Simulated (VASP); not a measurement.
# Settings for MgI₂: vacuum levels of a slab or layer

MgI₂, sheet, 3 atoms in the cell. PBEsol; PAW potentials I, Mg (PBE set). VASP 6.6.1.

Wanted: face levels within 0.03 eV; gap on the mesh within 0.02 eV; energy within 2 meV/atom.

Dipole correction: yes; Starting cell: layer relaxed first with the same functional.

Face levels: vacuum level at each face, counted from the middle of the gap.

POSCAR of the starting run:
```
MgI2
1.0
    4.1277263245      0.0000000000      0.0000000000
    6.1915894868      3.5747158569      0.0000000000
    0.0000000000      0.0000000000     18.3369226931
I Mg
2 1
Direct
    0.0000000000      0.0000000000      0.4090108316
    0.0000000002      0.3333333332      0.5909891684
    0.0000000001      0.6666666666      0.5000000000
```

The series start from vacuum (Å): 15; correction: LDIPOL, IDIPOL 3, DIPOL, AMIN 0.01; k spacing (1/Å): 0.25; Smearing SIGMA (eV): 0.05; Cutoff ENCUT (eV): 260; PREC: Accurate; ALGO: Normal. Each series keeps the choices made before it, and each single choice may use up half of a tolerance.

## Vacuum (Å)

| Vacuum (Å) | Face levels, largest deviation (eV) | Gap on the mesh (eV) | Energy less reference (meV/atom) | SCF iterations | Time (s) |
|---|---|---|---|---|---|
| 9 | 0.002 | 3.607 | 0.3 | 15 | 18 |
| 12 | 0.000 | 3.607 | 0.1 | 21 | 31 |
| 15 | 0.000 | 3.607 | 0.1 | 23 | 40 |
| 25 (reference) | 0.000 | 3.607 | 0.0 | 28 | 78 |

Chosen: 9, the loosest value from which every tighter one stays within half of the tolerance.

## k spacing (1/Å)

| k spacing (1/Å) | Face levels, largest deviation (eV) | Gap on the mesh (eV) | Energy less reference (meV/atom) | SCF iterations | Time (s) |
|---|---|---|---|---|---|
| 0.55 | 0.001 | 3.606 | 1.6 | 15 | 8.8 |
| 0.35 | 0.000 | 3.607 | 0.1 | 15 | 11 |
| 0.25 | 0.000 | 3.607 | 0.0 | 15 | 18 |
| 0.13 (reference) | 0.000 | 3.607 | 0.0 | 15 | 41 |

Chosen: 0.35.

## Smearing SIGMA (eV)

| Smearing SIGMA (eV) | Face levels, largest deviation (eV) | Gap on the mesh (eV) | Energy less reference (meV/atom) | SCF iterations | Time (s) |
|---|---|---|---|---|---|
| 0.2 | 0.000 | 3.607 | 0.0 | 15 | 9.2 |
| 0.1 | 0.000 | 3.607 | 0.0 | 15 | 9.8 |
| 0.05 | 0.000 | 3.607 | 0.0 | 15 | 11 |
| 0.02 (reference) | 0.000 | 3.607 | 0.0 | 15 | 9.2 |

Chosen: 0.2.

The looser choice saves no time here (9.2 s against 9.2 s for 0.02).

## Cutoff ENCUT (eV)

| Cutoff ENCUT (eV) | Face levels, largest deviation (eV) | Gap on the mesh (eV) | Energy less reference (meV/atom) | SCF iterations | Time (s) |
|---|---|---|---|---|---|
| 200 | 0.002 | 3.608 | 2.0 | 20 | 8.8 |
| 230 | 0.000 | 3.608 | 1.1 | 15 | 6.6 |
| 260 | 0.000 | 3.607 | 0.4 | 15 | 9.2 |
| 360 (reference) | 0.000 | 3.607 | 0.0 | 15 | 16 |

Chosen: 260.

## PREC

| PREC | Face levels, largest deviation (eV) | Gap on the mesh (eV) | Energy less reference (meV/atom) | SCF iterations | Time (s) |
|---|---|---|---|---|---|
| Accurate | 0.000 | 3.607 | 0.0 | 15 | 9.2 |
| Normal | 0.002 | 3.607 | 0.1 | 20 | 5.3 |

Chosen: Accurate; Normal would be accurate enough too and is faster here.

## ALGO

| ALGO | Face levels, largest deviation (eV) | Gap on the mesh (eV) | Energy less reference (meV/atom) | SCF iterations | Time (s) |
|---|---|---|---|---|---|
| Normal | 0.000 | 3.607 | 0.0 | 15 | 9.2 |
| Fast | 0.002 | 3.607 | 0.0 | 19 | 14 |
| All | 0.001 | 3.607 | 0.0 | 16 | 14 |

Chosen: Normal; no other choice that stays within half of the tolerance saves 30 % of the time.

Also changed on the way: k-point spacing in the plane (1/Å): from 0.25 to 0.35.

## All choices together

| Input | Face levels, largest deviation (eV) | Gap on the mesh (eV) | Energy less reference (meV/atom) | Time (s) |
|---|---|---|---|---|
| program defaults, no dipole correction of the potential, 7 A of vacuum, k spacing 0.5 1/A (naive) | 0.016 | 3.611 | 4.0 | 1.9 |
| chosen settings | 0.002 | 3.607 | 0.8 | 9.2 |
| reference settings throughout | 0.000 | 3.606 | 0.0 | 404 |

The tolerance is met.

The naive input against the chosen one: 7 × 4 × 1 k points instead of 9 × 6 × 1; PREC left to the program instead of Accurate; ENCUT left to the program instead of 260; EDIFF left to the program instead of 1e-7; ISMEAR left to the program instead of 0; SIGMA left to the program instead of 0.2; LASPH left to the program instead of yes; NELM left to the program instead of 120; LVACPOTAV left to the program instead of yes.

Values of the reference run: Face levels: 4.579, 4.579 eV.

## The input

INCAR:
```
SYSTEM = MgI2
PREC     = Accurate       ! precision mode
ENCUT    = 260            ! plane-wave cutoff, eV
EDIFF    = 1E-7           ! SCF threshold, eV
ISMEAR   = 0              ! smearing method
SIGMA    = 0.2            ! smearing width, eV
LREAL    = .False.        ! projectors in reciprocal space
LASPH    = .True.         ! aspherical terms in the spheres
ALGO     = Normal         ! electronic algorithm
NELM     = 120            ! most SCF steps
LWAVE    = .False.        ! write WAVECAR
LCHARG   = .False.        ! write CHGCAR
GGA      = PS             ! functional
KPAR     = 4            
LVHAR    = .True.       
LVACPOTAV= .True.       
LDIPOL   = .True.       
IDIPOL   = 3            
DIPOL    = 0.5 0.5 0.5  
AMIN     = 0.01          
```

KPOINTS:
```
Automatic mesh
0
Gamma
  9 6 1
  0 0 0
```

POSCAR:
```
MgI2
1.0
    4.1277263245      0.0000000000      0.0000000000
    6.1915894868      3.5747158569      0.0000000000
    0.0000000000      0.0000000000     12.3369226931
I Mg
2 1
Direct
    0.0000000000      0.0000000000      0.3647587094
    0.0000000002      0.3333333332      0.6352412906
    0.0000000001      0.6666666666      0.5000000000
```

Commands:
```
cat potpaw_PBE.64/I/POTCAR potpaw_PBE.64/Mg/POTCAR > POTCAR
mpirun -np 4 vasp_std > vasp.out
```

Limits: Band edges are those on the mesh, and even and odd meshes hold different points.

The chosen input took VASP 6.6.1 9.2 s on 4 cores (Intel Xeon Platinum 8375C @ 2.90GHz (Ice Lake)), a shared host.
